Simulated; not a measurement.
Input and command of a calculation (plane waves; scalar-relativistic PAW potentials unless the input names others):

```yaml
crystal:
  lattice:
    - [5.4700937543, 5.4700937543, -5.4700937543]
    - [-5.4700937543, 5.4700937543, 5.4700937543]
    - [5.4700937543, -5.4700937543, 5.4700937543]
  atoms:
    - { symbol: Si, position: [0.2585675086, 0.5085675086, 0.7585675086] }
    - { symbol: Si, position: [0.2521364682, 0.75, 0.2479936783] }
    - { symbol: Si, position: [0.0, 0.75, 0.5] }
    - { symbol: Si, position: [0.5, 0.9979936783, 0.7521364682] }
    - { symbol: Si, position: [0.7479936783, 0.75, 0.7521364682] }
    - { symbol: Si, position: [0.2521364682, 0.9979936783, 1.0] }
    - { symbol: Si, position: [-0.00414279, -0.0021364682, 0.2478635318] }
    - { symbol: Si, position: [0.5, 0.25, 0.5] }
    - { symbol: Si, position: [0.7478635318, -0.0021364682, 0.49585721] }
    - { symbol: Si, position: [0.2520063217, 0.25414279, 0.7520063217] }
    - { symbol: Si, position: [0.0, 0.25, 0.0] }
    - { symbol: Si, position: [0.5, 0.5021364682, 0.2479936783] }
    - { symbol: Si, position: [0.7478635318, 0.24585721, 0.2478635318] }
    - { symbol: Si, position: [0.2520063217, 0.5020063217, 0.50414279] }
    - { symbol: Si, position: [0.00414279, 0.5020063217, 0.7520063217] }
    - { symbol: Si, position: [0.7479936783, 0.5021364682, 0.0] }
    - { symbol: Si, position: [-0.0001207775, 0.5010805186, 0.0] }
    - { symbol: Si, position: [0.7489194814, 0.4987987039, 0.2489194814] }
    - { symbol: Si, position: [0.2510805186, 0.75, 0.4998792225] }
    - { symbol: Si, position: [0.5, 0.5010805186, 0.4998792225] }
    - { symbol: Si, position: [-0.0001207775, 0.75, 0.7510805186] }
    - { symbol: Si, position: [0.7414324914, 0.75, 0.0] }
    - { symbol: Si, position: [0.2487987039, -0.0010805186, 0.2489194814] }
    - { symbol: Si, position: [0.5, 0.75, 0.2414324914] }
    - { symbol: Si, position: [0.0001207775, 0.0012012961, 0.5001207775] }
    - { symbol: Si, position: [0.7489194814, -0.0010805186, 0.7487987039] }
    - { symbol: Si, position: [0.2510805186, 0.2498792225, 0.0] }
    - { symbol: Si, position: [0.5, -0.0085675086, 0.0] }
    - { symbol: Si, position: [0.0001207775, 0.2501207775, 0.2512012961] }
    - { symbol: Si, position: [0.7512012961, 0.2501207775, 0.5001207775] }
    - { symbol: Si, position: [0.5, 0.2498792225, 0.7510805186] }
basis:
  ecutwfc: 420
  xc_grid: 2
kpoints:
  mp_grid: { grid: [2, 2, 2], shift: [0.5, 0.5, 0.5] }
hamiltonian:
  xc: pbe
scf:
  occupations: { method: gaussian, width: 0.02 }
  max_iter: 60
output:
  forces: true
  eigenvalues: true
ENCUT: 60
```

```bash
dft run input.yaml --threads 4 --pin off --max-ram 10240MiB --backend cpu --events-out ev --progress --plain --runs-dir out
```

Will this input run?

The program refuses it, because of a keyword of another program (ENCUT: not typed → 60). Without that key it is accepted.

Abridged log:
```
Error: YAML parse error: error: line 51 column 1: unknown field `ENCUT`, expected one of crystal, accuracy, basis, kpoints, hamiltonian, magnetization, projection, total_charge, correlation, batch, efield, external_charges, scf, relax, neb, saddle, md, ramp, phonons, dielectric, real_time, elastic, magnetic_configurations, gw, evaluate, workflow, output, checkpoint, execution
  --> <input>:51:1
   |
49 |   forces: true
50 |   eigenvalues: true
51 | ENCUT: 60
   | ^ unknown field `ENCUT`, expected one of crystal, accuracy, basis, kpoints, hamiltonian, magnetization, projection, total_charge, correlation, batch, efield, external_charges, scf, relax, neb, saddle, md, ramp, phonons, dielectric, real_time, elastic, magnetic_configurations, gw, evaluate, workflow, output, checkpoint, execution
```